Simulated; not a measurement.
**Al3GaN4: convergence and cost**

An exercise on one series of results from a longer session: the logs are not shown, and one member is left open.

Method: DFT PBE, scalar-relativistic, plane waves, PAW.

1 further run of the same task is left out (set aside as unsound or not needed).

## The starting structure

Symmetry: Pm, No. 6, monoclinic system. Conventional cell: a = 5.038 Å, b = 3.125 Å, c = 5.411 Å, α = 90.00°, β = 90.04°, γ = 90.00°. Al (site symmetry m) is surrounded by 4 N at 1.87 to 1.90 Å. Al (site symmetry m) has 4 N at 1.89 to 1.90 Å as nearest neighbours. Ga (site symmetry m) is surrounded by 4 N at 1.93 to 1.96 Å. N (site symmetry m) has 3 Al at 1.89 Å and 1 Ga at 1.96 Å as nearest neighbours. Around N (site symmetry m) lie 4 Al at 1.90 Å. N (site symmetry m) is surrounded by 2 Al at 1.87 to 1.89 Å and 2 Ga at 1.93 Å. Around N (site symmetry m) lie 3 Al at 1.89 to 1.90 Å and 1 Ga at 1.95 Å.

Coordinates:

```cif
data_structure
_symmetry_space_group_name_H-M 'P 1'
_symmetry_Int_Tables_number 1
_cell_length_a 5.0377
_cell_length_b 3.1254
_cell_length_c 5.4112
_cell_angle_alpha 90.000
_cell_angle_beta 90.036
_cell_angle_gamma 90.000
_cell_volume 85.20
loop_
_atom_site_label
_atom_site_type_symbol
_atom_site_fract_x
_atom_site_fract_y
_atom_site_fract_z
_atom_site_occupancy
Al1 Al 0.50010 0.50000 0.16728 1
Al2 Al 0.00076 0.50000 0.83496 1
Al3 Al 0.00089 0.00000 0.33158 1
Ga1 Ga 0.49971 0.00000 0.66616 1
N1 N 0.11014 0.00000 0.66630 1
N2 N 0.12259 0.50000 0.16717 1
N3 N 0.62590 0.50000 0.84128 1
N4 N 0.62351 0.00000 0.32526 1
```

Source of the structure: the Materials Project (structure only). It is taken as it stands there.

## The base input

File input.yaml:

```yaml
crystal:
  lattice:
    - [5.0376935905, 0.0, 0.0]
    - [0.0, 3.12543778, 0.0]
    - [-0.0033559659, 0.0, 5.4111720837]
  atoms:
    - { symbol: Al, position: [0.50009873, 0.5, 0.16728039] }
    - { symbol: Al, position: [0.00076357, 0.5, 0.83496431] }
    - { symbol: Al, position: [0.00088655, 0.0, 0.3315828] }
    - { symbol: Ga, position: [0.49971489, 0.0, 0.66616374] }
    - { symbol: "N", position: [0.11013543, 0.0, 0.66629554] }
    - { symbol: "N", position: [0.12258652, 0.5, 0.16717386] }
    - { symbol: "N", position: [0.62590355, 0.5, 0.84127752] }
    - { symbol: "N", position: [0.62350976, 0.0, 0.32526284] }
basis:
  ecutwfc: 420
kpoints:
  mp_grid: { grid: [6, 8, 4] }
hamiltonian:
  xc: pbe
scf:
  occupations: { method: gaussian, width: 0.02 }
output:
  forces: true
  stress: true
  eigenvalues: true
  populations: true
```

It was run beforehand and gave: -867.5758 eV/atom at zero smearing, pressure 5.01 GPa, largest force 0.029 eV/Å, gap on the mesh 3.58 eV, in 7 SCF cycles and 31 s.

Set-up of the first run:

File input.yaml:

```yaml
crystal:
  lattice:
    - [5.0376935905, 0.0, 0.0]
    - [0.0, 3.12543778, 0.0]
    - [-0.0033559659, 0.0, 5.4111720837]
  atoms:
    - { symbol: Al, position: [0.50009873, 0.5, 0.16728039] }
    - { symbol: Al, position: [0.00076357, 0.5, 0.83496431] }
    - { symbol: Al, position: [0.00088655, 0.0, 0.3315828] }
    - { symbol: Ga, position: [0.49971489, 0.0, 0.66616374] }
    - { symbol: "N", position: [0.11013543, 0.0, 0.66629554] }
    - { symbol: "N", position: [0.12258652, 0.5, 0.16717386] }
    - { symbol: "N", position: [0.62590355, 0.5, 0.84127752] }
    - { symbol: "N", position: [0.62350976, 0.0, 0.32526284] }
basis:
  ecutwfc: 420
kpoints:
  mp_grid: { grid: [1, 1, 1] }
hamiltonian:
  xc: pbe
scf:
  occupations: { method: gaussian, width: 0.02 }
output:
  forces: true
  stress: true
  eigenvalues: true
```

The run is started by

```sh
$ dft run input.yaml --threads 2 --pin off --max-ram 5120MiB --backend cpu --events-out ev --progress --plain --runs-dir out
```

Among the steps run: K-point mesh set to 1×1×1; K-point mesh set to 2×2×1; K-point mesh set to 2×4×2; K-point mesh set to 4×4×4; K-point mesh set to 4×6×4; K-point mesh: 4×8×4; K-point mesh: 6×8×6; K-point mesh set to 6×10×6; K-point mesh set to 8×12×6.

One of the session's tables, all rows but one given; the rest of the session is left out.

It belongs to the step «The sweep of the k-point mesh side by side». 

```
  mesh  ΔE (meV/atom)  pressure (GPa)  largest change of a force component (eV/Å)  gap on the mesh (eV)
 1×1×1              ?               ?                                           ?                     ?
 2×2×1           89.3            4.29                                       0.329                 3.526
 2×4×2           5.91            4.95                                       0.017                 3.572
 4×4×4           3.19            5.01                                       0.012                 3.572
 4×6×4           0.17            5.01                                       0.001                 3.576
 4×8×4           0.02            5.01                                       0.000                 3.576
 6×8×4           0.03            5.01                                       0.000                 3.576
 6×8×6           0.02            5.01                                       0.000                 3.576
6×10×6           0.00            5.01                                       0.000                 3.576
8×12×6           0.00            5.01                                       0.000                 3.576
```

**Question.** Estimate the row for 1×1×1.

**Answer.** ΔE (meV/atom): 1210; pressure (GPa): 9.61; largest change of a force component (eV/Å): 2.486; gap on the mesh (eV): 3.246. In the column «ΔE (meV/atom)» it is the highest.

Timing: 10 of the runs behind this (PBE single point; inputs of 8 atoms) needed 5.3 to 76 s of wall time each (median 20 s), on 2 threads of Intel Xeon at 2.5 GHz (Skylake/Cascade Lake). The hosts were shared, so the times are rough. The program was a development build.
